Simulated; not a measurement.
Input and command of a plane-wave DFT calculation:

```yaml
crystal:
  lattice:
    - [4.958439969, 0.0, 0.0]
    - [-2.4792199845, 4.2941349763, 0.0]
    - [0.0, 0.0, 2.8359676508]
  atoms:
    - { symbol: Ti, position: [0.6725479095, 0.3256513465, 0.5] }
    - { symbol: Ti, position: [0.346896563, 0.6743486535, 0.5] }
    - { symbol: Ti, position: [-0.0181508701, 0.0, 0.0] }
    - { symbol: O, position: [0.604004765, 0.5968628555, 0.0] }
    - { symbol: O, position: [0.3849830297, 0.0, 0.0] }
    - { symbol: O, position: [0.0071419096, 0.4031371445, 0.0] }
basis:
  ecutwfc: 420
kpoints:
  mp_grid: { grid: [12, 12, 16] }
hamiltonian:
  xc: pbesol
scf:
  occupations: { method: gaussian, width: 0.15 }
output:
  forces: true
  stress: true
  eigenvalues: true
```

```bash
dft run input.yaml --threads 2 --pin off --max-ram 5120MiB --backend cpu --events-out ev --progress --plain --runs-dir out
```

Processor: Arm Neoverse V2, 2 threads, on a host shared with other jobs.

Question: How long does it run, and how much memory does it take?

Answer: About 35 s on 2 threads of Arm Neoverse V2, with other jobs on the host, peak memory 0.78 GiB. It solves 33 bands at 387 k points (the mesh reduced by symmetry) with about 1191 plane waves, in 8 SCF iterations.
